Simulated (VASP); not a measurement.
**GaS: single point with PBE**

GaS, a slab with vacuum:

```
Ga S
1.0
     3.58500    0.00000    0.00000
    -1.79250    3.10470    0.00000
     0.00000    0.00000   30.40000
Ga S
4 4
Direct
  0.33333 0.66667 0.33226
  0.33333 0.66667 0.41284
  0.66667 0.33333 0.58716
  0.66667 0.33333 0.66774
  0.66667 0.33333 0.29620
  0.66667 0.33333 0.44877
  0.33333 0.66667 0.55123
  0.33333 0.66667 0.70380
```

```yaml
Program: VASP 6.6.1
Task: single point
Functional: PBE
Potentials_or_basis: VASP PAW PBE potentials, release 64 (Ga_d, S)
Cutoff: 520 eV
k_mesh: 18 × 18 × 1
Occupations: gaussian, width 0.05 eV
Spin: no spin polarisation
```

```yaml
Largest_force: 0.082 eV/Å
Band_gap_on_the_k_mesh: 2.12 eV, indirect (least direct gap 2.26 eV)
Ionisation_potential_of_the_upper_face: 5.95 eV
```

Forces in eV/Å, atoms in the order of the input:
```
Ga   0.000  0.000 -0.063
Ga   0.000  0.000  0.001
Ga   0.000  0.000 -0.001
Ga   0.000  0.000  0.063
S    0.000  0.000 -0.082
S    0.000  0.000 -0.012
S    0.000  0.000  0.012
S    0.000  0.000  0.082
```

Levels at points of the mesh, in eV from the valence-band top:
| k point | band 36 | band 37 | band 38 | band 39 | band 40 | band 41 |
| --- | --- | --- | --- | --- | --- | --- |
| (0.00, 0.00, 0.00) | -0.99 | -0.72 | -0.03 | 2.23 | 2.61 | 3.34 |
| (0.50, 0.00, 0.00) | -2.05 | -1.65 | -1.39 | 2.12 | 2.27 | 2.41 |

Run time: 12 min on 1 thread of Intel(R) Xeon(R) 6975P-C (Granite Rapids), with other jobs on the host, peak memory 0.71 GiB.
